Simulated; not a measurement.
# YbCu2Si2 (I4/mmm): band structure with PBEsol

Aim: the band structure of YbCu2Si2 with PBEsol.

All numbers are computed with an electronic-structure code; they aren't measurements. Logs are shortened: lines on timing, memory, paths and dates and some standing lists are left out, and cuts for length are marked.

### 1 Starting point

Symmetry: I4/mmm, No. 139, tetragonal system. Conventional cell: a = 4.037 Å, b = 4.037 Å, c = 9.803 Å, α = 90.00°, β = 90.00°, γ = 90.00°. Yb (site symmetry 4/mmm) has 8 Si at 3.08 Å and 8 Cu at 3.17 Å as nearest neighbours. Cu (site symmetry -4m2) is surrounded by 4 Si at 2.39 Å. Si (site symmetry 4mm) has 1 Si at 2.34 Å and 4 Cu at 2.39 Å as nearest neighbours.

The cell comes from a database or a generator and needn't be the stable form of this composition.

### 2 Band structure, PBEsol, non-collinear spin, ferromagnetic start, spin-orbit coupling

The input, input.yaml:

```yaml
crystal:
  lattice:
    - [-2.018301, 2.018301, 4.901601]
    - [2.018301, -2.018301, 4.901601]
    - [2.018301, 2.018301, -4.901601]
  atoms:
    - { symbol: Yb, position: [0.0, 0.0, 0.0], spin: 1.0, spin_axis: [1.0, 0.0, 0.0] }
    - { symbol: Cu, position: [0.25, 0.75, 0.5], spin: 0.6, spin_axis: [0.6, 0.0, 0.0] }
    - { symbol: Cu, position: [0.75, 0.25, 0.5], spin: 0.6, spin_axis: [0.6, 0.0, 0.0] }
    - { symbol: Si, position: [0.38076, 0.38076, 0.0] }
    - { symbol: Si, position: [0.61924, 0.61924, 0.0] }
hamiltonian:
  xc: pbesol
  pseudopotentials: { kind: paw_fr }
magnetization:
  noncollinear: true
  spin_orbit: true
kpoints:
  mp_grid: { grid: [9, 9, 9] }
  band_path:
    path:
      - [[0.0, 0.0, 0.0], [0.5, -0.5, 0.0], [0.5, -0.5, 0.0847746418], [0.2923873209, -0.2923873209, 0.2923873209], [0.0, 0.0, 0.0], [0.5, 0.5, -0.5], [0.7076126791, 0.2923873209, -0.2923873209], [0.5, 0.0, 0.0], [0.75, -0.25, -0.25], [0.9152253582, 0.0847746418, -0.5], [0.5, 0.5, -0.5]]
      - [[0.5, -0.5, 0.0], [0.75, -0.25, -0.25]]
    npoints: 14
scf:
  occupations: { method: fermi_dirac, width: 0.05 }
  n_extra_bands: 12
output:
  forces: true
  stress: true
  eigenvalues: true
  fatbands: false
```

Potentials or basis: built-in PAW.

Command:

```
dft run input.yaml --threads 2 --pin off --max-ram 5632MiB --backend cpu --events-out ev --progress --plain --runs-dir out
```

Output:

```text
Warning: output.stress: scf.convergence.dr2_threshold = 1e-7 eV (the SCF's general default) is looser than the 5e-10 eV advised for a printed stress (1e-10 eV for each atom of the cell: 5). What an SCF threshold leaves in a stress goes as its square root, and in the free energy as the threshold itself, and one threshold admits the most on a small cell: of the crystals measured, under no hybrid functional and no lock of the moments, on runs that ended without the residual-converged pass, on stresses that held no estimate of that error, the worst erred by over 100 MPa in a component at 1e-7 eV an atom and by under 5 at 1e-10. Set scf.convergence.dr2_threshold to 5e-10 eV or tighter. The threshold is an SCF's pass mark: one that does not reach it within its budget of iterations ends unconverged, or closes short of it on a stop that the run arms, and scf.convergence.dr2_threshold's page says what that costs each kind of run
Warning: RAYON_NUM_THREADS=2 ignored (pool sized by the plan → 2); use --threads N
scf.n_extra_bands = 12 over 70 filled bands (N_el = 70.0): the run solves 82 bands
Engine: dft, aarch64-unknown-linux-gnu
Pseudopotentials: kind: paw_fr
Pseudopotential: Yb, paw_fr, valence charge 24, recommended cutoff 420 eV (normal), Yb.paw#standard-fr
Pseudopotential: Cu, paw_fr, valence charge 19, recommended cutoff 420 eV (normal), Cu.paw#standard-fr
Pseudopotential: Si, paw_fr, valence charge 4, recommended cutoff 420 eV (normal), Si.paw#standard-fr
Functional definition: PBEsol
  exchange = pbesol_x
  correlation = pbesol_c
Crystal: 5 atoms, lattice volume = 79.867 Å³
Basis set: ecut = 420 eV, 1581 PW (Γ), exchange–correlation on 80×80×80 points (8 copies of the dense FFT grid, shifted against one another)
Bands: 82, of which v1, the nominal top of the filled ones, is band 70 counted from 1 (69 counted from 0)
Symmetry: 4 space group operations + 4 with time reversal
Magnetic group: BNS 71.536 (UNI 634), of the structure as read, at distance tolerance 4.3e-5 Å
k-points: 125 of 729 (time reversal used)
Projection manifold: j_resolved (fully-relativistic pseudo-atomic orbitals)
Non-local potential: Yb, projectors of the file, l = 0: 3, l = 1: 4, l = 2: 4, l = 3: 6
Non-local potential: Cu, projectors of the file, l = 0: 3, l = 1: 4, l = 2: 6, l = 3: 2
Non-local potential: Si, projectors of the file, l = 0: 2, l = 1: 4, l = 2: 4
PAW form: soft (Blöchl's): semilocal exchange-correlation on the pseudo side does not see the compensation charge
PAW frozen core: Yb, regenerated for the run's functional, and the local potential with it (the file was generated under x = pbe(κ = 0.804, μ = 0.2195149727645171), c = pbe(β = 0.06672455060314922))
PAW frozen core: Cu, regenerated for the run's functional, and the local potential with it (the file was generated under x = pbe(κ = 0.804, μ = 0.2195149727645171), c = pbe(β = 0.06672455060314922))
PAW frozen core: Si, regenerated for the run's functional, and the local potential with it (the file was generated under x = pbe(κ = 0.804, μ = 0.2195149727645171), c = pbe(β = 0.06672455060314922))
PAW one-centre angular grid: Yb, 590 points (default); XC on 64 Gauss nodes
PAW one-centre angular grid: Cu, 590 points (default); XC on 64 Gauss nodes
PAW one-centre angular grid: Si, 110 points (default); XC on 64 Gauss nodes
Initial density: superposition of atomic densities (chi_scale 0.1, normalization cell)
Starting moments: Σ|m| = 2.2 μB on 3 of 5 sites
Initial wavefunctions: pseudopotential atomic-orbital guess
Functional: x = pbesol(κ = 0.804, μ = 0.12345679012345678), c = pbesol(β = 0.046)
SCF iter   1: F=—  HF=-28121.951930 eV  |F-HF|=—  |Δ(HF+E_count)|=         —  Δρ=3.06e-1  dr2=5.79e1  dr2_m=7.06e-1  ethr=3.10e-3  |M|=8.09e-1 ∫|m|=9.59e-1 μB  |m|>n=0.0e0 m-floor=0.0e0 τ_xc=0.0e0 mc-row=0.0e0  β_m=0.30  ⟨swp⟩=7.2  Hψ=54250  notcnv=0  defer=40
preconditioner: auto → Kerker (q_TF=auto, 2.669 Å⁻¹)  [metal: Δε(μ)=0.007 eV  Ē_g=7.792 eV  σ=0.050 eV  W_gap=0.03  n_scr=32 (ndim 8)  ℏωp=30.0 eV  f_vac=0.000  D(μ)=6.78/eV (n_scr^D=78)]
spin=Noncollinear: Kerker preconditioning applied to the charge; magnetization (m_x, m_y, m_z) channels mix plain (no charge-response kernel on spin).
[... 40 lines left out ...]
SCF iter  40: F=-28116.130411 eV  HF=-28116.130411 eV  |F-HF|=5.53e-10  |Δ(HF+E_count)|=  5.38e-10  Δρ=9.71e-7  dr2=6.02e-10  dr2_m=5.63e-11  ethr=1.00e-12  |M|=2.19e-6 ∫|m|=1.10e-5 μB  |m|>n=0.0e0 m-floor=0.0e0 τ_xc=4.7e-13 mc-row=0.0e0  ⟨swp⟩=3.0  Hψ=25266  notcnv=0
at 1 of the mixer's solves, the last at iteration 20, it left a direction of its history that read negative out of its fit and stepped the other way along it
WARN: the starting moments were not kept: the SCF closed with an absolute magnetisation of 1.1e-5 μB, where they sum to 2.2 μB in size (3 sites). That is at most 0.1 of that sum. Measured as dr2_m measures the in/out step, that magnetisation stands 3.6e-11 eV from none, at or under the dr2_threshold of 1.0e-7 eV: it is no larger than a step whose dr2_m would equal this threshold. The system may hold no moment; this SCF shows only that its start led to no more than that. To try another start: raise the starting moments (crystal.atoms[].spin, magnetization.per_species, magnetization.initial_magnetization, or on a non-collinear deck that types none of these the spinor_matrix: blocks that start its atoms; where the total moment is fixed, keep their sum and leave initial_magnetization as it is; typed ones take the place of any that the run laid by itself, positive ones on a crystal's lanthanoids without a Hubbard term where scf.initial_density.shell_occupations: [] is typed) or, if the notice of its spin-set hold's release reads "site moments contracting" or "site moments show no strong build", lengthen the hold (scf.mixing.spin_hold: { on: { confirm: 4 } }). Each may lead to a state that holds a moment. A second SCF, from the converged charge density, with the starting moments and any scf.initial_density.shell_occupations laid on it anew, would have followed, and was not run: the deck does not ask for one (magnetization.retry_lost_moments is false, the default). To let it run, set magnetization.retry_lost_moments: true and run the deck again, where that key's refused combinations let it; where memory then withholds it, that run's warning says so.
SCF 1 converged in 40 iterations: F = -28116.130411 eV  dr2 = 6.02e-10
NSCF: frozen V_eff on 156 k-points
SCF converged after 40 iterations
Magnetization: |M| = 0.0000 μB,  M = (+0.0000, +0.0000, +0.0000) μB
Absolute magnetization: 0.0000 μB (∫|m|, with the PAW one-centre terms)
  site 0: m = (+0.0000, -0.0000, +0.0000) μB, |m| = 0.0000 μB  (R = 1.27 Å)
  site 1: m = (-0.0000, +0.0000, +0.0000) μB, |m| = 0.0000 μB  (R = 0.99 Å)
  site 2: m = (-0.0000, -0.0000, -0.0000) μB, |m| = 0.0000 μB  (R = 0.99 Å)
  site 3: m = (-0.0000, +0.0000, -0.0000) μB, |m| = 0.0000 μB  (R = 0.96 Å)
  site 4: m = (-0.0000, -0.0000, +0.0000) μB, |m| = 0.0000 μB  (R = 0.96 Å)
Free energy (F): -28116.130411 eV
Harris-Foulkes:  -28116.130411 eV  (|F-HF|=5.53e-10)
Internal energy: -28116.082029 eV  (E = F + TS)
E sigma→0 (E₀):  -28116.106220 eV
Entropy (-TS):   -0.048382 eV (-9.676 meV/atom)
Fermi energy:    13.354161 eV
--- Per-component energies (eV) ---
  E_band       = -752.070264
  E_kinetic    = 1044.119195
  E_local      = -16125.918304  (includes V_loc(G=0)·N_el)
  E_nonlocal   = 1362.835341
  E_hartree    = 7132.327731
  E_xc         = -455.484601
  E_vxc        = -535.167940  (∫ρ·V_xc dr)
  E_paw        = -11487.292353  (= ΣΔE_a)
  E_vpaw       = -762.594736  (= ΣTr[D̂ρ^β])
  E_aug_tail   = 0.000557  (compensation charges beyond the density's cutoff)
  E_ewald      = -9588.281168
  E_core_change = 1.611574  (= ΣΔE_core)
  E_smearing   = -0.048382  (= −TS)
  E_closure    = -0.000000  (closes the sum)
  Σ components = -28116.130411   (vs F -28116.130411, Δ=0.00e0)
--- Forces (eV/Å), atoms counted from 1 ---
  atom   1  Yb     0.00000000     0.00000000     0.00000000
  atom   2  Cu     0.00000000     0.00000000    -0.00000002
  atom   3  Cu     0.00000000    -0.00000000     0.00000002
  atom   4  Si     0.00000000    -0.00000000    -0.11213739
  atom   5  Si     0.00000000    -0.00000000     0.11213739
  max |Σ_I F_I| component: 8.33e-17 eV/Å
--- Stress (GPa, compression-positive) ---
       -6.516657       0.000000       0.000000
        0.000000      -6.516657       0.000000
        0.000000      -0.000000      -3.268087
  P = ⅓ Tr σ = -5.4338 GPa (-54.338 kbar)
--- Band table (eV; the first three rows and the last of 125) ---
  k-point 0: bands = ["-99.6268", "-99.6268", "-99.6251", "-99.6250", "-58.9072", "-58.9072", "-58.8999", "-58.8999", "-56.3072", "-56.3072", "-56.3041", "-56.3041", "-56.3037", "-56.3037", "-56.2892", "-56.2892", "-38.1707", "-38.1707", "-14.9569", "-14.9569", "-8.7492", "-8.7492", "-8.7116", "-8.7116", "2.2680", "2.2680", "6.5864", "6.5864", "7.4383", "7.4383", "9.0049", "9.0049", "9.0615", "9.0615", "9.1721", "9.1721", "9.8611", "9.8611", "9.8990", "9.8990", "9.9807", "9.9807", "10.0891", "10.0891", "10.3433", "10.3433", "10.4307", "10.4307", "10.7585", "10.7585", "11.7188", "11.7188", "11.7816", "11.7816", "11.7840", "11.7840", "11.8030", "11.8030", "11.8032", "11.8032", "12.9390", "12.9390", "13.0612", "13.0613", "13.1257", "13.1257", "13.1668", "13.1669", "13.2891", "13.2891", "14.3581", "14.3581", "14.3621", "14.3621", "15.8673", "15.8673", "16.8515", "16.8515", "16.8671", "16.8671", "17.0846", "17.0846"]
  k-point 1: bands = ["-99.6267", "-99.6267", "-99.6252", "-99.6252", "-58.9068", "-58.9068", "-58.9003", "-58.9003", "-56.3071", "-56.3071", "-56.3043", "-56.3043", "-56.3028", "-56.3028", "-56.2901", "-56.2901", "-38.1703", "-38.1703", "-14.9599", "-14.9599", "-8.7518", "-8.7518", "-8.7254", "-8.7254", "2.4863", "2.4863", "6.5541", "6.5541", "7.5981", "7.5981", "8.8454", "8.8454", "9.0914", "9.0914", "9.2450", "9.2450", "9.6109", "9.6109", "9.8230", "9.8230", "10.0452", "10.0452", "10.2347", "10.2347", "10.3239", "10.3239", "10.3769", "10.3769", "10.4541", "10.4541", "11.5509", "11.5509", "11.6596", "11.6596", "11.7416", "11.7416", "11.8057", "11.8057", "11.8472", "11.8472", "12.5660", "12.5660", "12.9083", "12.9083", "13.1129", "13.1130", "13.1439", "13.1440", "13.1667", "13.1667", "13.5242", "13.5243", "15.3407", "15.3407", "16.8478", "16.8478", "16.8746", "16.8746", "17.0714", "17.0714", "18.3844", "18.3844"]
  k-point 2: bands = ["-99.6264", "-99.6264", "-99.6254", "-99.6254", "-58.9057", "-58.9057", "-58.9014", "-58.9014", "-56.3072", "-56.3072", "-56.3051", "-56.3051", "-56.3001", "-56.3001", "-56.2919", "-56.2919", "-38.1693", "-38.1693", "-14.9672", "-14.9672", "-8.7609", "-8.7609", "-8.7553", "-8.7553", "3.0688", "3.0688", "6.4998", "6.4998", "7.7987", "7.7987", "8.6499", "8.6499", "9.1166", "9.1166", "9.2451", "9.2451", "9.3742", "9.3742", "9.4872", "9.4872", "9.9765", "9.9765", "10.0607", "10.0607", "10.1646", "10.1646", "10.2613", "10.2613", "10.5749", "10.5749", "11.4047", "11.4047", "11.4904", "11.4904", "11.7349", "11.7349", "11.7989", "11.7989", "11.8455", "11.8455", "11.9240", "11.9240", "12.4182", "12.4182", "13.1204", "13.1204", "13.1483", "13.1483", "13.1607", "13.1607", "13.1777", "13.1778", "16.9300", "16.9300", "17.0237", "17.0237", "17.2150", "17.2150", "17.7220", "17.7220", "18.3269", "18.3269"]
  k-point 124: bands = ["-99.6267", "-99.6267", "-99.6251", "-99.6251", "-58.9070", "-58.9070", "-58.9001", "-58.9001", "-56.3071", "-56.3071", "-56.3042", "-56.3042", "-56.3033", "-56.3033", "-56.2897", "-56.2897", "-38.1704", "-38.1704", "-14.9594", "-14.9594", "-8.7611", "-8.7611", "-8.7183", "-8.7183", "3.7066", "3.7066", "3.9221", "3.9221", "8.2661", "8.2661", "9.0206", "9.0206", "9.1147", "9.1147", "9.2203", "9.2203", "9.4825", "9.4825", "9.6335", "9.6335", "9.7855", "9.7855", "9.9272", "9.9272", "10.3045", "10.3045", "10.6082", "10.6082", "10.9513", "10.9513", "11.5749", "11.5749", "11.7541", "11.7541", "11.8018", "11.8018", "11.9810", "11.9810", "13.0266", "13.0267", "13.0962", "13.0962", "13.1068", "13.1068", "13.1874", "13.1874", "13.3550", "13.3550", "13.8038", "13.8038", "15.2504", "15.2504", "15.6838", "15.6838", "16.0037", "16.0037", "16.6471", "16.6471", "16.8524", "16.8524", "16.9887", "16.9887"]
```

It took 14 min on 2 threads of Arm Neoverse V1, shared host; peak memory 1.6 GiB.

Results:

* Free energy: -28116.1304 eV
* Pressure: -5.4 GPa
* Largest force: 0.112 eV/Å
* Band gap on the k mesh: none (metal or under the smearing width)
* Net moment: 0.00 μB per cell
* Absolute moment: 0.00 μB per cell

Forces in eV/Å, atoms in the order of the input:
```
Yb   0.000  0.000  0.000
Cu   0.000  0.000  0.000
Cu   0.000  0.000  0.000
Si   0.000  0.000 -0.112
Si   0.000  0.000  0.112
```

Stress tensor (GPa, compression positive):
```
-6.52  0.00  0.00
 0.00 -6.52  0.00
 0.00  0.00 -3.27
```

Levels at the corners of the path, in eV from the Fermi level:
```tsv
point	band 66	band 67	band 68	band 69	band 70	band 71	band 72	band 73	band 74	band 75
Γ	-0.23	-0.19	-0.19	-0.07	-0.07	1.00	1.00	1.01	1.01	2.51
X	-0.26	-0.22	-0.22	-0.22	-0.22	-0.21	-0.21	2.57	2.57	2.89
Y	-0.26	-0.22	-0.22	-0.21	-0.21	-0.20	-0.20	2.48	2.48	3.13
S	-0.22	-0.15	-0.15	-0.12	-0.12	1.94	1.94	2.10	2.10	3.02
Γ	-0.23	-0.19	-0.19	-0.07	-0.07	1.00	1.00	1.01	1.01	2.51
Z	-0.16	-0.12	-0.12	-0.08	-0.08	1.98	1.98	2.57	2.57	2.60
S1	-0.22	-0.15	-0.15	-0.12	-0.12	1.94	1.94	2.10	2.10	3.02
N	-0.23	-0.20	-0.20	0.68	0.68	1.12	1.12	1.71	1.71	2.80
P	-0.26	-0.22	-0.22	-0.22	-0.22	-0.22	-0.22	1.42	1.42	4.29
Y1	-0.26	-0.22	-0.22	-0.21	-0.21	-0.20	-0.20	2.48	2.48	3.13
Z	-0.16	-0.12	-0.12	-0.08	-0.08	1.98	1.98	2.57	2.57	2.60
X	-0.26	-0.22	-0.22	-0.22	-0.22	-0.21	-0.21	2.57	2.57	2.89
P	-0.26	-0.22	-0.22	-0.22	-0.22	-0.22	-0.22	1.42	1.42	4.29
```

Moments on the atoms (μB; x, y, z):
```
Yb  0.00 0.00 0.00
Cu  0.00 0.00 0.00
Cu  0.00 0.00 0.00
Si  0.00 0.00 0.00
Si  0.00 0.00 0.00
```

Caveat: without U or exact exchange the f levels are misplaced, which can close gaps and shift moments and volumes; the PAW data sets come from PBE, with cores solved anew for the run's functional, which leaves a small shift of forces and pressure; the starting moments weren't kept; the thresholds are loose for stress. The state reached can hang on the start; a lower one may exist.
